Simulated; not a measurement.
## How the functional moves the response of BaS (Fm-3m) (PBEsol, r²SCAN)

```
Ba S
1.0
     0.00000    3.16630    3.16630
     3.16630    0.00000    3.16630
     3.16630    3.16630    0.00000
Ba S
1 1
Cartesian
  0.0000 0.0000 0.0000
  3.1663 3.1663 3.1663
```

This cell (31.74 Å³ an atom) was relaxed by PAW under PBEsol, and each functional gets its own cell relaxed so. Quantity: Kohn-Sham band edges (generalised Kohn-Sham for r²SCAN; the gap between refined extrema, the direct gap on the fine mesh).

Runs: (1) PBEsol, all-electron LAPW, scalar-relativistic; k mesh 8×8×8, fixed occupations, basis error target 1 meV/atom. (2) r²SCAN, all-electron LAPW, scalar-relativistic; k mesh 8×8×8, fixed occupations, basis error target 1 meV/atom.

Under PBEsol: gap = 2.04 eV, least direct gap = 2.13 eV, electron conductivity mass = 0.425 mₑ, ε∞ without local fields (PAW) = 5.50.

Question: Which way does r²SCAN move the volume, and by how much?

Answer: a = 6.425 Å, 33.16 Å³ an atom: 4.5 % larger.

Question: What does r²SCAN give for these quantities?

Answer: 

```tsv
quantity	PBEsol	r²SCAN	change
gap	2.04 eV	2.58 eV	+26 %
least direct gap	2.13 eV	2.69 eV	+26 %
electron conductivity mass	0.425 mₑ	0.444 mₑ	+4 %
ε∞ without local fields (PAW)	5.50	4.65	-15 %
```

Keep in mind: no spin-orbit coupling on heavy atoms; semilocal gaps are low, and light masses and ε∞ follow the gap.

Run times: 6 timed runs behind this (inputs of 2 atoms) needed 3.7 to 53 s of wall time each (median 27 s), on one thread of AMD EPYC 9R45 (Zen 5) or Arm Neoverse V1. Among them: r2SCAN band structure (2 runs), 21 to 33 s each; PBEsol band structure (2 runs), 36 to 53 s each. Each time covers all that its run computed. The hosts were shared, so the times are rough. The program was a development build.
